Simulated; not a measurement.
Take a crystal in which Te has been replaced by S on all its sites, with the cell rescaled by a rough guess (in some cases also distorted within its space group) and nothing relaxed:

```
S Mo W
1.0
     3.18928    0.00000    0.00000
    -1.59464    2.76200    0.00000
     0.00000    0.00000   22.10476
S Mo W
4 1 1
Direct
  0.00000 0.00000 0.52270
  0.33333 0.66667 0.08463
  0.33333 0.66667 0.21934
  0.00000 0.00000 0.37828
  0.33333 0.66667 0.45279
  0.00000 0.00000 0.14786
```

Method: DFT PBE, scalar-relativistic, plane waves, PAW.

Plane waves to 420 eV, a k mesh through Γ of 12×12×2 on the computed 6-atom cell and Gaussian smearing (0.02 eV); no spin polarisation.

Q: Will this cell want to expand or contract, and how hard?

A: The pressure is 1.9 GPa (positive in compression), so the cell would expand.

Q: Is it a metal on this mesh?

A: No: the gap is 0.97 eV, the least direct gap 1.56 eV.

Q: What is its energy against the elements in their standard states?

A: -0.802 eV/atom at this unrelaxed geometry, with the elements in the same functional.

Spin-orbit coupling is left out, which matters for the bands of heavy elements. The cell holds layers, and where no dispersion correction was added their binding is poorly described.

Run times: 4 timed runs behind this took 3.3 to 25 s of wall time each, on 1 to 10 threads of Intel Xeon Platinum 8259CL (Skylake/Cascade Lake), where recorded. Of these: PBE single point, 20 s on one thread. Some hosts were shared, and the program was a development build.
